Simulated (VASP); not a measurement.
# Vacuum levels of a slab or layer: which cutoff ENCUT (eV) is enough?

VASP 6.6.1, vacuum levels of a slab or layer. Wanted: face levels within 0.04 eV; energy within 2 meV/atom; forces within 0.02 eV/Å.

For each material the setting was tightened step by step while the others stayed fixed. A value counts as enough if it and every tighter one keep the quantity within half of the tolerance of the tightest run.

| Material | Functional | Face levels: cutoff ENCUT (eV) | Energy: cutoff ENCUT (eV) | Forces: cutoff ENCUT (eV) |
|---|---|---|---|---|
| BeTe (slab) | PBEsol | ≤ 200 | 290 | ≤ 200 |
| MgSe (slab) | RPBE | ≤ 210 | 270 | ≤ 210 |
| BeS (slab) | PBEsol | ≤ 210 | 390 | 260 |
| GaSb (slab) | LDA | ≤ 230 | 330 | ≤ 230 |
| GaP (slab) | LDA | ≤ 230 | 330 | 280 |
| BP (slab) | LDA | ≤ 260 | 420 | 320 |
| ZnS (slab) | LDA | ≤ 280 | 320 | ≤ 280 |
| GaN (slab) | LDA | ≤ 320 | 600 | 460 |

A ≤ means that even the loosest run tried was enough; a > means that the value before the tightest run was still off, so the need isn't settled.

In 8 of the 8 materials the energy asks for a tighter value than the face levels.

## The tuned input of one series: GaN (slab), vacuum levels of a slab or layer

LDA; PAW potentials Ga_d, N (LDA set).

INCAR:
```
SYSTEM = GaN
PREC = Normal
ENCUT = 600
EDIFF = 1E-5
ISMEAR = 0
SIGMA = 0.1
LREAL = .False.
LASPH = .True.
ALGO = Fast
NELM = 150
LWAVE = .False.
LCHARG = .False.
GGA = CA
KPAR = 4
LVHAR = .True.
LVACPOTAV = .True.
LDIPOL = .True.
IDIPOL = 3
DIPOL = 0.5 0.5 0.5
AMIN = 0.01
```

KPOINTS:
```
Automatic mesh
0
Gamma
  11 11 1
  0 0 0
```

POSCAR:
```
GaN
1.0
    3.1567723004      0.0000000000      0.0000000000
   -1.5783861502      2.7338450060      0.0000000000
    0.0000000000      0.0000000000     18.3584405891
Ga N
4 4
Direct
    0.6666666700      0.3333333300      0.3070359998
    0.3333333300      0.6666666700      0.4472392375
    0.6666666700      0.3333333300      0.5874424752
    0.3333333300      0.6666666700      0.7276457128
    0.6666666700      0.3333333300      0.4125575248
    0.3333333300      0.6666666700      0.2723542872
    0.6666666700      0.3333333300      0.6929640002
    0.3333333300      0.6666666700      0.5527607625
```

Commands:
```
cat potpaw_LDA.64/Ga_d/POTCAR potpaw_LDA.64/N/POTCAR > POTCAR
mpirun -np 4 vasp_std > vasp.out
```

Wall time of the runs: LDA relaxation (5 runs, 4 to 8 atoms), 6.7 to 40 min each; RPBE relaxation (4 atoms), 8.5 min; PBEsol relaxation (2 runs, 4 atoms), 7.4 to 15 min each. They ran on 4 MPI ranks of various Intel Xeon processors. The times give a sense of scale, and aren't a controlled comparison. The hosts were shared with other jobs, which can slow a run.
